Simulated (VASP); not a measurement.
Write the native input for VASP 6.6.1 that does the following.

| Property | Result |
| --- | --- |
| Task | relaxation of cell and atoms |
| Functional | PBEsol |
| Potentials or basis | VASP PAW PBE potentials, release 64 (Hf_pv, Te) |
| Cutoff | 600 eV |
| k mesh | 6 × 10 × 4 |
| Occupations | methfessel-paxton, width 0.1 eV |
| Spin | no spin polarisation |
| Further INCAR settings | ALGO = Normal; EDIFF = 1e-06; IBRION = 2; EDIFFG = -0.01; NSW = 90; ISIF = 3 |

The structure of HfTe3 lies in POSCAR:

```
HfTe3
1.0
    5.9467529013      0.0000000000      0.0000000000
    0.0000000000      3.9845076400      0.0000000000
   -1.4191061618      0.0000000000     10.3215976406
Hf Te
2 6
Direct
    0.2872549200      0.7500000000      0.1590253700
    0.7127450800      0.2500000000      0.8409746300
    0.4386488800      0.7500000000      0.6799736000
    0.5613511200      0.2500000000      0.3200264000
    0.7626237900      0.7500000000      0.0495296300
    0.2373762100      0.2500000000      0.9504703700
    0.9023559000      0.7500000000      0.6733292700
    0.0976441000      0.2500000000      0.3266707300
```

The cell is a database's computed one.

These files were run (other wordings do the same):

INCAR

```
SYSTEM = HfTe3
PREC = Accurate
ENCUT = 600
EDIFF = 1E-6
ISMEAR = 1
SIGMA = 0.1
LREAL = .False.
LASPH = .True.
NELM = 80
ALGO = Normal
ISIF = 3
LWAVE = .False.
LCHARG = .False.
GGA = PS
IBRION = 2
NSW = 90
EDIFFG = -0.01
KPAR = 4
```

KPOINTS

```
regular mesh
0
Gamma
  6 10 4
  0 0 0
```

Potentials or basis: VASP PAW PBE potentials, release 64 (Hf_pv, Te).

Command:

```console
$ cat potpaw_PBE.64/Hf_pv/POTCAR potpaw_PBE.64/Te/POTCAR > POTCAR
$ mpirun -np 4 vasp_std > vasp.out
```

It gave:

```
Relaxed volume                         : 27.91 Å³/atom
Relaxed cell                           : a = 5.860 Å, b = 3.828 Å, c = 10.047 Å, α = 90.00°, β = 97.80°, γ = 90.00°
Space group after relaxing (to 0.05 Å) : P2_1/m (No. 11)
Energy gained by relaxing              : 31.1 meV/atom
Ionic steps                            : 32
Pressure after relaxing                : 0.0 GPa
Largest force after relaxing           : 0.010 eV/Å
Band gap on the k mesh                 : none (metal or under the smearing width)
```

Caveat: the PAW data sets were made with another functional, which shifts forces and pressure a little; this functional lacks dispersion, which binds the layers, so the pressure and a relaxed spacing across them are unreliable.

Run time: 48 min on 4 MPI ranks on Intel(R) Xeon(R) Platinum 8488C (Sapphire Rapids) (shared host), peak memory 0.89 GiB a rank.
